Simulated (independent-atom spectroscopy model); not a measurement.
Simulated without chemical shifts from Dirac-Slater cross sections, dipole angular factors and TPP-2M paths; analyser transmission is flat. The TPP-2M gap parameter is set to 0, which shortens the paths if the solid is an insulator. Listed are full shells bound by more than 14 eV, with kinetic energy above 150 eV and area above 1 % of the strongest (a doublet is listed only if both partners pass the cuts on binding and kinetic energy, and then whole if its stronger partner passes 1 %); Auger lines and the 2s levels of N, O and F are left out, and shallow levels are bands in real solids. Conditions: photon energy 1486.7 eV, 45° between source and analyser; density 3.964 g/cm³.

Q: Every element of the compound shows at least one peak. Which elements are present, and in what ratio?

| binding energy (eV) | relative intensity |
| --- | --- |
| 75.1 | 19.5 |
| 77.3 | 10.2 |
| 88.6 | 11.0 |
| 91.4 | 5.7 |
| 99.2 | 3.4 |
| 99.8 | 1.7 |
| 122.5 | 10.4 |
| 139.8 | 5.6 |
| 149.7 | 5.1 |
| 162.5 | 26.4 |
| 163.6 | 13.5 |
| 230.9 | 29.2 |
| 932.7 | 100.0 |
| 952.3 | 50.5 |
| 1021.8 | 50.6 |
| 1044.9 | 25.3 |
| 1096.7 | 24.2 |
| 1196.2 | 10.6 |

In this model the signal per atom, relative to the largest, is 0.989 for the peak at 932.7, 1.00 for the peak at 1021.8, 0.101 for the peak at 149.7, 0.145 for the peak at 230.9.

A: ZnSiCu₂S₄. Assignments: 75.1 Cu 3p3/2, 77.3 Cu 3p1/2, 88.6 Zn 3p3/2, 91.4 Zn 3p1/2, 99.2 Si 2p3/2, 99.8 Si 2p1/2, 122.5 Cu 3s, 139.8 Zn 3s, 149.7 Si 2s, 162.5 S 2p3/2, 163.6 S 2p1/2, 230.9 S 2s, 932.7 Cu 2p3/2, 952.3 Cu 2p1/2, 1021.8 Zn 2p3/2, 1044.9 Zn 2p1/2, 1096.7 Cu 2s, 1196.2 Zn 2s. Intensity over signal per atom gives Cu 100.0/0.989 ≈ 100, Zn 50.6/1.00 ≈ 51, Si 5.1/0.101 ≈ 51, S 29.2/0.145 ≈ 200, in the ratio 2 : 1 : 1 : 4.
